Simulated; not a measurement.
Calculated electric field gradients for Si3Mo5

The cell is a COD entry, its atoms then relaxed with PBE in this cell.

Space group I4/mcm (No. 140); a = 9.6200, c = 4.9000 Å.

| site | Wyckoff | site symmetry | x | y | z |
| --- | --- | --- | --- | --- | --- |
| Si1 | 4a | 422 | 0.0000 | 0.0000 | 0.2500 |
| Si3 | 8h | m.2m | 0.6674 | 0.1674 | 0.5000 |
| Mo7 | 4b | -42m | 0.5000 | 0.0000 | 0.7500 |
| Mo9 | 16k | m.. | 0.0767 | 0.2240 | 0.0000 |

One atom of each set is listed; the run and its k-mesh use a cell of 16 atoms with edges of 7.23, 7.23, 7.23 Å.

All values are calculated (DFT, LDA, plane waves and PAW, scalar-relativistic, 420 eV cutoff, Γ-centred 8×8×8 k-points, Fermi–Dirac smearing 0.05 eV), not measured.

V_zz is the principal component of the electric field gradient with the largest magnitude, η = (V_xx − V_yy)/V_zz and C_Q = eQV_zz/h.

Mo-95: I = 5/2, Q = -22.00 mb. Q values from Pyykkö, Mol. Phys. 116, 1328 (2018).

```tsv
site	atoms	first shell	V_zz (10²¹ V/m²)	η	C_Q (MHz)
Si1	2	2 Si at 2.45 Å, 8 Mo at 2.59 Å	3.46	0.00	–
Si3	4	10 Mo at 2.52–2.80 Å	4.12	0.34	–
Mo7	2	10 Mo at 2.45–3.02 Å, 4 Si at 2.59 Å	1.19	0.00	-0.630
Mo9	8	6 Si at 2.52–2.80 Å, 9 Mo at 2.71–3.22 Å	4.66	0.81	-2.48
```

An axis of threefold or higher order runs through Si1 and Mo7, so V_zz lies along it and η is zero.

Si has no stable isotope with a ground-state quadrupole moment in the table, so no C_Q is given.

At this cell the LDA pressure is -7 GPa, so with LDA the cell would shrink if it were relaxed. With no gap above 0.1 eV, as in a metal, the gradients can converge slowly in k. Without spin–orbit coupling (the program notes it for Mo) the gradients can shift by some per cent, and by up to a factor of two, as the program warns.

Cost: the run behind this (16 atoms in its input) needed 22 s of wall time on 4 threads of Intel Xeon Platinum 8375C (Ice Lake), with a peak memory of 1.4 GiB. Launch command: `dft run input.yaml --threads 4 --pin off --max-ram 8192MiB --backend cpu --events-out ev --progress --plain --runs-dir out`. The host was shared, so the time is rough. The program was a development build.
